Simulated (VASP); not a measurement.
# SiS2 (I-42d) in VASP: equation of state

How stiff is SiS2 in PBE, and what volume does it want? The cell is scaled to several volumes.

Everything below comes from runs of VASP 6.6.1. Logs are shortened: lines on timing, memory, paths and dates and some standing lists are left out, and cuts for length are marked.

### Step 1. The structure

The structure is tetragonal, space group I-42d (No. 122). Conventional cell: a = 5.559 Å, b = 5.559 Å, c = 8.674 Å, α = 90.00°, β = 90.00°, γ = 90.00°. Around S (site symmetry 2) lie 2 Si at 2.14 Å. Si (site symmetry -4) has 4 S at 2.14 Å as nearest neighbours.

The cell comes from a database or a generator and needn't be the stable form of this composition.

### Step 2. Equation of state, PBE, 21.00 Å³/atom (volume scaled by 0.94)

The input, INCAR:

```
  PREC = Accurate
  ENCUT = 520
  EDIFF = 1E-7
  ISMEAR = -1
  SIGMA = 0.05
  LREAL = False
  LASPH = True
  NELM = 100
  ALGO = Normal
  ISIF = 2
  LWAVE = False
  LCHARG = False
  GGA = PE
  NBANDS = 25
```

The input, KPOINTS:

```
Automatic mesh
0
Gamma
  7 7 7
```

The input, POSCAR:

```
SiS2
1.0
   -2.7228719436      2.7228719436      4.2484452433
    2.7228719436     -2.7228719436      4.2484452433
    2.7228719436      2.7228719436     -4.2484452433
S Si
4 2
Direct
    0.6579888700      0.6250000000      0.5329888700
    0.3750000000      0.9079888700      0.0329888700
    0.8750000000      0.3420111300      0.9670111300
    0.0920111300      0.1250000000      0.4670111300
    0.0000000000      0.0000000000      0.0000000000
    0.7500000000      0.2500000000      0.5000000000
```

Potentials or basis: VASP PAW PBE potentials, release 64 (S, Si).

On the command line:

```
> cat potpaw_PBE.64/S/POTCAR potpaw_PBE.64/Si/POTCAR > POTCAR
> mpirun -np 1 vasp_std > vasp.out
```

OUTCAR:

```text
PREC = Accurate
   ENCUT = 520
   EDIFF = 1E-7
   ISMEAR = -1
   LREAL = False
   LASPH = True
   NELM = 100
   ISIF = 2
   GGA = PE

 Found     40 irreducible k-points:

 Following reciprocal coordinates:
            Coordinates               Weight
  0.000000  0.000000  0.000000      1.000000
  0.142857  0.000000  0.000000      8.000000
  0.285714  0.000000  0.000000      8.000000
  0.428571  0.000000 -0.000000      8.000000
  0.142857  0.142857  0.000000      8.000000
  0.285714  0.142857  0.000000     16.000000
   k-points           NKPTS =     40   k-points in BZ     NKDIM =     40   number of bands    NBANDS=     25
   number of dos      NEDOS =    301   number of ions     NIONS =      6
   total plane-waves  NPLWV = 110592
   dimension x,y,z NGX =    48 NGY =   48 NGZ =   48
   dimension x,y,z NGXF=    96 NGYF=   96 NGZF=   96
   ions per type =               4   2
   NGX,Y,Z   is equivalent  to a cutoff of  13.92, 13.92, 13.92 a.u.
   NGXF,Y,Z  is equivalent  to a cutoff of  27.83, 27.83, 27.83 a.u.
 SYSTEM =  unknown system
   PREC   = accura    normal or accurate (medium, high low for compatibility)
   ISTART =      0    job   : 0-new  1-cont  2-samecut
   ICHARG =      2    charge: 1-file 2-atom 10-const
   ISPIN  =      1    spin polarized calculation?
   LNONCOLLINEAR =      F non collinear calculations
   LSORBIT =      F    spin-orbit coupling
   LASPH  =      T    aspherical Exc in radial PAW
   ENCUT  =  520.0 eV  38.22 Ry    6.18 a.u.  10.66 10.66 10.66*2*pi/ulx,y,z
   NELM   =    100;   NELMIN=  2; NELMDL= -5     # of ELM steps
   EDIFF  = 0.1E-06   stopping-criterion for ELM
   LREAL  =      F    real-space projection
[... 7 lines left out ...]
   TEBEG  =    0.0;   TEEND  =   0.0 temperature during run
   PSTRESS=    0.0 pullay stress
   NELECT =      32.0000    total number of electrons
   NUPDOWN=      -1.0000    fix difference up-down
   EMIN   =  10.00;   EMAX   =-10.00  energy-range for DOS
   EFERMI =   0.00;   METHOD = LEGACY
   ISMEAR =    -1;   SIGMA  =   0.05  broadening in eV -4-tet -1-fermi 0-gaus
   EFERMI_NEDOS =   21; number of points for ismear=-14 and -15
   IALGO  =     38    algorithm
   IMIX   =      4    mixing-type and parameters
     AMIX     =   0.40;   BMIX     =  1.00
     AMIX_MAG =   1.60;   BMIX_MAG =  1.00
  volume/ion in A,a.u.               =      21.00       141.71
  Fermi-wavevector in a.u.,A,eV,Ry     =   1.036756  1.959185 14.624407  1.074864
  Thomas-Fermi vector in A             =   2.171162
   LORBIT       =      0    0 simple, 1 ext, 2 COOP (PROOUT), +10 PAW based schemes
   GGA     = PE    functional components
   LHFCALC =     F    Hartree Fock is set to
   AEXX    =    0.0000 exact exchange contribution
   IVDW    =     0    specifies the selected vdW correction
   LEPSILON=     F    determine dielectric tensor
   LRPA    =     F    only Hartree local field effects (RPA)
 non-spin polarized calculation
  energy-cutoff  :      520.00
  volume of cell :      125.99
 maximum number of plane-waves:      3404
 NGX is ok and might be reduce to    48
   NGX = 21   NGY = 21   NGZ = 21

 number of electron      31.9999998 magnetization

 Free energy of the ion-electron system (eV)
  ---------------------------------------------------
  ext. energy  EPLUGINS =         0.00000000
  ---------------------------------------------------
  free energy    TOTEN  =       -30.88130925 eV

  energy without entropy =      -30.88130925  energy(sigma->0) =      -30.88130925

 E-fermi :   4.2889     XC(G=0):  -9.0594

 val. band max:        3.1810378124   @ k =  -0.2857   0.4286   0.2857
 cond. band min:       6.3488702874   @ k =   0.0000   0.0000   0.0000
 fundamental gap:      3.1678324750
 Fermi energy:         4.2889019921

 k-point     1 :       0.0000    0.0000    0.0000
  band No.  band energies     occupation
      1     -11.3122      2.00000
      2      -8.7325      2.00000
      3      -8.7325      2.00000
      4      -8.1851      2.00000
      5      -5.3477      2.00000
      6      -1.8607      2.00000
      7      -1.8607      2.00000
      8      -0.9926      2.00000
      9      -0.8372      2.00000
     10      -0.1710      2.00000
     11       1.3568      2.00000
     12       1.8104      2.00000
     13       1.8104      2.00000
     14       2.7248      2.00000
     15       2.7248      2.00000
     16       3.0935      2.00000
     17       6.3489      0.00000
     18       7.7835      0.00000
     19       8.0314      0.00000
     20       9.1361      0.00000
     21       9.1361      0.00000
     22       9.7007      0.00000
     23      10.9363      0.00000
     24      10.9363      0.00000
     25      11.2658      0.00000

 k-point     2 :       0.1429    0.0000    0.0000
  band No.  band energies     occupation
      1     -11.2336      2.00000
      2      -8.8468      2.00000
      3      -8.7552      2.00000
      4      -8.2809      2.00000
      5      -5.1780      2.00000
      6      -2.0246      2.00000
      7      -1.8403      2.00000
      8      -1.1179      2.00000
      9      -0.3197      2.00000
     10      -0.1564      2.00000
     11       1.4053      2.00000
     12       1.7599      2.00000
     13       1.9426      2.00000
     14       2.3931      2.00000
     15       2.6754      2.00000
     16       2.9840      2.00000
     17       6.6208      0.00000
     18       7.9218      0.00000
     19       8.2140      0.00000
     20       8.9196      0.00000
     21       8.9396      0.00000
     22       9.7964      0.00000
     23      10.4646      0.00000
     24      10.8832      0.00000
     25      11.4026      0.00000

 k-point     3 :       0.2857    0.0000    0.0000
  band No.  band energies     occupation
      1     -11.0174      2.00000
      2      -9.1957      2.00000
      3      -8.7916      2.00000
      4      -8.4235      2.00000
      5      -4.8173      2.00000
      6      -2.2671      2.00000
      7      -1.7591      2.00000
      8      -1.0362      2.00000
      9      -0.0070      2.00000
     10       0.2707      2.00000
     11       1.3106      2.00000
     12       1.5711      2.00000
     13       1.6512      2.00000
     14       2.3975      2.00000
     15       2.6829      2.00000
     16       2.9156      2.00000
     17       7.2834      0.00000
     18       7.6487      0.00000
     19       8.2699      0.00000
     20       8.4953      0.00000
     21       9.1010      0.00000
     22       9.9235      0.00000
     23      10.2755      0.00000
     24      10.7952      0.00000
     25      11.5493      0.00000

 k-point     4 :       0.4286    0.0000   -0.0000
  band No.  band energies     occupation
      1     -10.7627      2.00000
      2      -9.5731      2.00000
      3      -8.8068      2.00000
      4      -8.5114      2.00000
      5      -4.5386      2.00000
      6      -2.3522      2.00000
      7      -1.6678      2.00000
      8      -1.0104      2.00000
      9       0.3529      2.00000
     10       0.5029      2.00000
     11       0.7804      2.00000
     12       1.1476      2.00000
     13       1.9610      2.00000
     14       2.3769      2.00000
     15       2.7914      2.00000
     16       3.0406      2.00000
     17       7.2443      0.00000
     18       7.8163      0.00000
     19       8.1081      0.00000
     20       8.4083      0.00000
     21       9.5791      0.00000
     22       9.8985      0.00000
     23      10.1075      0.00000
     24      10.6975      0.00000
     25      11.2891      0.00000

 k-point     5 :       0.1429    0.1429    0.0000
  band No.  band energies     occupation
      1     -11.1097      2.00000
      2      -9.0041      2.00000
      3      -8.7882      2.00000
      4      -8.4293      2.00000
      5      -4.9220      2.00000
      6      -2.2583      2.00000
      7      -1.6487      2.00000
      8      -1.2033      2.00000
      9      -0.0533      2.00000
     10       0.1504      2.00000
     11       1.3514      2.00000
     12       1.5779      2.00000
     13       1.9178      2.00000
     14       2.3214      2.00000
     15       2.6137      2.00000
     16       2.9512      2.00000
     17       6.9909      0.00000
     18       7.9321      0.00000
     19       7.9341      0.00000
     20       8.6739      0.00000
     21       8.8623      0.00000
     22       9.8539      0.00000
     23      10.3707      0.00000
     24      10.7654      0.00000
     25      11.5552      0.00000

 k-point     6 :       0.2857    0.1429    0.0000
  band No.  band energies     occupation
      1     -10.8661      2.00000
      2      -9.3737      2.00000
      3      -8.8261      2.00000
      4      -8.5364      2.00000
      5      -4.5707      2.00000
      6      -2.5029      2.00000
      7      -1.5505      2.00000
      8      -1.0636      2.00000
      9       0.2105      2.00000
     10       0.4702      2.00000
     11       0.9683      2.00000
     12       1.3468      2.00000
     13       1.8552      2.00000
     14       2.4865      2.00000
     15       2.7525      2.00000
     16       2.9638      2.00000
     17       7.2568      0.00000
     18       7.5959      0.00000
     19       7.8848      0.00000
     20       8.3975      0.00000
     21       9.1021      0.00000
     22       9.9005      0.00000
     23      10.1992      0.00000
     24      10.8136      0.00000
     25      11.4970      0.00000

 [... further k-points ...]
[... 5 lines left out ...]
  --------------------------------------------------------------------------------------
  -------------------------------------------------------------------------------------
  Total        6.5043413      6.5043413      5.0503274      0.0000000      0.0000000      0.0000000
  in kB       82.7121771     82.7121771     64.2222717      0.0000000      0.0000000      0.0000000
  external PRESSURE =      76.5488753 kB  Pullay stress =       0.0000000 kB

 VOLUME and BASIS-vectors are now :
 -----------------------------------------------------------------------------
  energy-cutoff  :      520.00
  volume of cell :      125.99
      direct lattice vectors                 reciprocal lattice vectors
    -2.722871944  2.722871944  4.248445243     0.000000000  0.183629642  0.117690113
     2.722871944 -2.722871944  4.248445243     0.183629642  0.000000000  0.117690113
     2.722871944  2.722871944 -4.248445243     0.183629642  0.183629642  0.000000000

 POSITION                                       TOTAL-FORCE (eV/Angst)
 -----------------------------------------------------------------------------------
      1.36144      1.54108      3.18633         0.000000     -0.962961      0.000000
      1.54108     -1.36144      5.31056        -0.962961     -0.000000      0.000000
      1.18179      4.08431      1.06211         0.962961     -0.000000     -0.000000
      1.36144      1.18179     -1.06211         0.000000      0.962961     -0.000000
      0.00000      0.00000      0.00000         0.000000     -0.000000      0.000000
     -0.00000      2.72287      2.12422         0.000000     -0.000000     -0.000000
 -----------------------------------------------------------------------------------
    total drift:                                0.000000      0.000000      0.000001

  FREE ENERGIE OF THE ION-ELECTRON SYSTEM (eV)
  ---------------------------------------------------
  free  energy   TOTEN  =       -30.8813092516 eV

  energy  without entropy=      -30.8813092516  energy(sigma->0) =      -30.88130925
```

Wall time 1.8 min (1 thread of AMD EPYC 9R45 (Zen 5), shared host); peak memory 0.31 GiB.

Results:

```yaml
Free_energy: -30.8813 eV
Pressure: 7.7 GPa
Largest_force: 0.963 eV/Å
Band_gap_on_the_k_mesh: 3.17 eV, indirect (least direct gap 3.26 eV)
```

Caveat: an odd mesh through Γ misses points on the zone boundary, where band edges often lie.

(Part 1 of 2 ends here.)
